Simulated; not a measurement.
Structure from Materials Project entry mp-1975 (possibly hypothetical), not relaxed further.

TmN: DFT, r2SCAN, PAW with the program's default frozen-core files, scalar-relativistic. What sets it apart from a plain run of this crystal: no spin polarisation.

```yaml
crystal:
  lattice:
    - [0.0, 2.3928172447, 2.3928172447]
    - [2.3928172447, 0.0, 2.3928172447]
    - [2.3928172447, 2.3928172447, 0.0]
  atoms:
    - { symbol: Tm, position: [0.5, 0.5, 0.5] }
    - { symbol: "N", position: [0.0, 0.0, 0.0] }
kpoints:
  mp_grid: { grid: [12, 12, 12] }
scf:
  occupations: { method: fermi_dirac, width: 0.05 }
hamiltonian:
  xc: r2scan
  pseudopotentials: { kind: paw }
output:
  forces: true
  stress: true
  eigenvalues: true
  efg: { contact_densities: true }
```

Output:

```
Tm: output.efg is read without spin–orbit coupling, which moves field gradients at and beside such atoms by some per cent and up to a factor of two; PAW files take it under magnetization.noncollinear and magnetization.spin_orbit
Engine: dft
Pseudopotentials: kind: paw
Pseudopotential: Tm, paw, valence charge 23, recommended cutoff 500 eV (meta_gga)
Pseudopotential: N, paw, valence charge 5, recommended cutoff 500 eV (meta_gga)
Functional definition: r2SCAN
  parameter k0 = 0.174
  parameter k1 = 0.065
  parameter a1 = 4.9479
  exchange = r2scan_x(k0 = k0, k1 = k1, a1 = a1)
  correlation = r2scan_c
Crystal: 2 atoms, lattice volume = 27.401 Å³
Basis set: ecut = 500 eV, 725 PW (Γ), exchange–correlation on 100×100×100 points (64 copies of the dense FFT grid, shifted against one another)
Bands: 18, of which v1, the nominal top of the filled ones, is band 14 counted from 1 (13 counted from 0)
Symmetry: 48 space group operations
Space group: Fm-3m (ITA 225), of the structure as read, at distance tolerance 3.0e-5 Å
k-points: 72 of 1728
Non-local potential: Tm, projectors of the file, l = 0: 3, l = 1: 2, l = 2: 2, l = 3: 3
Non-local potential: N, projectors of the file, l = 0: 2, l = 1: 2, l = 2: 1
PAW form: soft (Blöchl's): semilocal exchange-correlation on the pseudo side does not see the compensation charge
PAW frozen core: Tm, regenerated for the run's functional (the file was generated under x = pbe(κ = 0.804, μ = 0.2195149727645171), c = pbe(β = 0.06672455060314922))
PAW frozen core: N, regenerated for the run's functional (the file was generated under x = pbe(κ = 0.804, μ = 0.2195149727645171), c = pbe(β = 0.06672455060314922))
PAW one-centre angular grid: Tm, 2702 points (default); XC on 160 Gauss nodes
PAW one-centre angular grid: N, 302 points (default); XC on 160 Gauss nodes
Initial density: superposition of atomic densities (chi_scale 0.1, normalization cell, long waves kept (reshape's long-wave potential 0.00 eV rms))
Initial wavefunctions: pseudopotential atomic-orbital guess
Functional: x = r2scan, c = r2scan; τ floored in thin density (d = 2e-4 eV/Å³)
SCF iter   1: F=—  HF=-13309.538452 eV  |F-HF|=—  |Δ(HF+E_count)|=         —  Δρ=6.03e-2  dr2=4.35e-1  dr2_τ=1.26e-1  ethr=3.10e-3  ⟨swp⟩=5.6  Hψ=7565  notcnv=0
preconditioner: auto → Kerker (q_TF=auto, 2.738 Å⁻¹)  [metal: Δε(μ)=0.011 eV  Ē_g=11.984 eV  σ=0.050 eV  W_gap=0.06  n_scr=14 (ndim 8)  ℏωp=36.2 eV  f_vac=0.000  D(μ)=11.24/eV (n_scr^D=306)]
SCF iter   2: F=—  HF=-13309.727884 eV  |F-HF|=—  |Δ(HF+E_count)|=   1.89e-1  Δρ=4.09e-2  dr2=2.28e-1  dr2_τ=7.87e-3  ethr=1.55e-3  ⟨swp⟩=2.2  Hψ=2975  notcnv=0
SCF iter   3: F=—  HF=-13309.755735 eV  |F-HF|=—  |Δ(HF+E_count)|=   2.79e-2  Δρ=1.32e-2  dr2=2.50e-2  dr2_τ=4.74e-3  ethr=8.14e-4  ⟨swp⟩=3.8  Hψ=3239  notcnv=0
SCF iter   4: F=—  HF=-13309.736396 eV  |F-HF|=—  |Δ(HF+E_count)|=   1.93e-2  Δρ=7.35e-3  dr2=1.15e-2  dr2_τ=2.68e-4  ethr=8.93e-5  ⟨swp⟩=3.5  Hψ=3804  notcnv=0
SCF iter   5: F=—  HF=-13309.729243 eV  |F-HF|=—  |Δ(HF+E_count)|=   7.15e-3  Δρ=4.21e-3  dr2=5.91e-3  dr2_τ=3.87e-4  ethr=4.11e-5  ⟨swp⟩=3.1  Hψ=2465  notcnv=0
SCF iter   6: F=—  HF=-13309.726526 eV  |F-HF|=—  |Δ(HF+E_count)|=         —  Δρ=6.92e-3  dr2=4.59e-3  dr2_τ=2.35e-4  ethr=2.11e-5  ⟨swp⟩=2.8  Hψ=2379  notcnv=0
Mixer restart at iter 6: flushing history
iteration 6: the lowest order of the open f orbitals that was found in this iteration's bands is taken; no other order was found there
SCF iter   7: F=—  HF=-13309.749121 eV  |F-HF|=—  |Δ(HF+E_count)|=   2.26e-2  Δρ=3.04e-3  dr2=7.93e-4  dr2_τ=2.51e-4  ethr=1.64e-5  ⟨swp⟩=3.1  Hψ=3359  notcnv=0
SCF iter   8: F=—  HF=-13309.768910 eV  |F-HF|=—  |Δ(HF+E_count)|=         —  Δρ=7.41e-3  dr2=1.08e-2  dr2_τ=6.02e-4  ethr=2.83e-6  ⟨swp⟩=3.9  Hψ=4233  notcnv=0
Mixer restart at iter 8: flushing history
SCF iter   9: F=—  HF=-13309.812193 eV  |F-HF|=—  |Δ(HF+E_count)|=   4.33e-2  Δρ=1.36e-2  dr2=3.36e-2  dr2_τ=2.11e-3  ethr=2.83e-6  ⟨swp⟩=5.7  Hψ=5278  notcnv=0  recentre
SCF iter  10: F=—  HF=-13309.753037 eV  |F-HF|=—  |Δ(HF+E_count)|=   5.92e-2  Δρ=7.44e-4  dr2=1.31e-4  dr2_τ=6.64e-7  ethr=2.83e-6  ⟨swp⟩=4.9  Hψ=4972  notcnv=0
SCF iter  11: F=—  HF=-13309.752860 eV  |F-HF|=—  |Δ(HF+E_count)|=   1.77e-4  Δρ=2.12e-4  dr2=1.01e-5  dr2_τ=3.55e-7  ethr=4.68e-7  ⟨swp⟩=2.1  Hψ=2816  notcnv=0
SCF iter  12: F=—  HF=-13309.752852 eV  |F-HF|=—  |Δ(HF+E_count)|=   7.41e-6  Δρ=3.11e-5  dr2=2.19e-7  dr2_τ=2.80e-8  ethr=3.62e-8  ⟨swp⟩=2.3  Hψ=2458  notcnv=0
SCF iter  13: F=—  HF=-13309.752853 eV  |F-HF|=—  |Δ(HF+E_count)|=   3.96e-7  Δρ=2.63e-5  dr2=8.89e-8  dr2_τ=1.89e-9  ethr=7.82e-10  ⟨swp⟩=2.5  Hψ=2662  notcnv=0
SCF iter  14: F=—  HF=-13309.752852 eV  |F-HF|=—  |Δ(HF+E_count)|=   4.24e-8  Δρ=2.47e-5  dr2=1.20e-7  dr2_τ=4.43e-9  ethr=3.17e-10  ⟨swp⟩=2.0  Hψ=2312  notcnv=0
SCF iter  15: F=—  HF=-13309.752852 eV  |F-HF|=—  |Δ(HF+E_count)|=   1.03e-7  Δρ=1.50e-5  dr2=4.08e-8  dr2_τ=1.00e-9  ethr=3.17e-10  ⟨swp⟩=2.1  Hψ=2052  notcnv=0
SCF iter  16: F=-13309.752852 eV  HF=-13309.752852 eV  |F-HF|=5.08e-8  |Δ(HF+E_count)|=   3.72e-8  Δρ=1.60e-5  dr2=5.18e-8  dr2_τ=5.81e-10  ethr=1.46e-10  ⟨swp⟩=4.9  Hψ=7557  notcnv=0
SCF 1 converged in 16 iterations: F = -13309.752852 eV  dr2 = 5.18e-8
  greatest PAW one-centre occupation: 0.994 electrons in one spin orbital (limit 2), on the Tm atom at site 0 (counted from 0), in its partial waves of l = 0
SCF converged after 16 iterations
Free energy (F): -13309.752852 eV
Harris-Foulkes:  -13309.752852 eV  (|F-HF|=5.08e-8)
Internal energy: -13309.669197 eV  (E = F + TS)
E sigma→0 (E₀):  -13309.711024 eV
Entropy (-TS):   -0.083656 eV (-41.828 meV/atom)
Fermi energy:    15.215190 eV
--- Per-component energies (eV) ---
  E_band       = 140.026623
  E_kinetic    = 497.909069
  E_local      = -5457.604554  (includes V_loc(G=0)·N_el)
  E_nonlocal   = 1494.170750
  E_hartree    = 2262.469091
  E_xc         = -226.588063
  E_vxc        = -311.931408  (∫ρ·V_xc dr)
  E_paw        = -7682.288580  (= ΣΔE_a)
  E_vpaw       = -625.689765  (= ΣTr[D̂ρ^β])
  E_aug_tail   = 0.000079  (compensation charges beyond the density's cutoff)
  E_vtau       = 18.215066  (kinetic-family band-sum trace: ∫τ·v_τ [+ j·A + Jᵃ·Aᵃ] dr)
  E_ewald      = -4198.440326
  E_core_change = 0.703337  (= ΣΔE_core)
  E_smearing   = -0.083656  (= −TS)
  E_closure    = 0.000000  (closes the sum)
  Σ components = -13309.752852   (vs F -13309.752852, Δ=0.00e0)
--- Forces (eV/Å), atoms counted from 1 ---
  atom   1  Tm     0.00000000    -0.00000000     0.00000000
  atom   2  N     -0.00000000     0.00000000     0.00000000
  max |Σ_I F_I| component: 6.19e-29 eV/Å
--- Stress (GPa, compression-positive) ---
       -0.835780      -0.000000      -0.000000
       -0.000000      -0.835780       0.000000
        0.000000       0.000000      -0.835780
  P = ⅓ Tr σ = -0.8358 GPa (-8.358 kbar)
--- PAW observables at the nuclei: V_zz in 10²¹ V/m², potentials from the cell's mean, atoms counted from 1 ---
  atom   1  Tm V_zz =    -0.000000   η = 0.0000   by run symmetry: forbidden
            electrostatic potential = -13257.560336 V   contact ρ = 5943161.469363 e/Å³
  atom   2  N  V_zz =    -0.000000   η = 0.0000   by run symmetry: forbidden
            electrostatic potential = -524.061932 V   contact ρ = 1412.524738 e/Å³
--- Band table (eV; the first three rows and the last of 72) ---
  k-point 0: bands = ["-35.4353", "-7.6251", "-7.6251", "-7.6251", "0.7507", "13.7169", "13.7169", "13.7169", "14.7445", "14.7445", "14.7445", "14.9427", "16.2703", "16.2703", "16.2703", "19.5367", "19.5367", "19.5367"]
  k-point 1: bands = ["-35.4305", "-7.7160", "-7.6306", "-7.6306", "0.8913", "13.5248", "13.6620", "13.6620", "14.7311", "14.7311", "14.7449", "14.9460", "15.9724", "16.0723", "16.0723", "19.5982", "19.7448", "19.7448"]
  k-point 2: bands = ["-35.4173", "-7.9524", "-7.6457", "-7.6457", "1.2684", "12.9456", "13.4934", "13.4934", "14.6975", "14.6975", "14.7460", "14.9539", "15.5103", "15.6693", "15.6693", "19.7627", "20.3119", "20.3119"]
  k-point 71: bands = ["-35.3395", "-8.2288", "-8.2288", "-8.0479", "1.9061", "12.4175", "13.3432", "13.3432", "14.6385", "14.6385", "14.8928", "14.9437", "14.9437", "14.9908", "15.1597", "20.4393", "20.4393", "24.5651"]
```

Spin polarisation is left out, and whether a magnetic state lies lower isn't shown here. Semilocal functionals without U also describe localised f shells poorly.

Timing: the run behind this (2 atoms in its input) took 14 s of wall time on one thread (processor not recorded). The program was a development build.
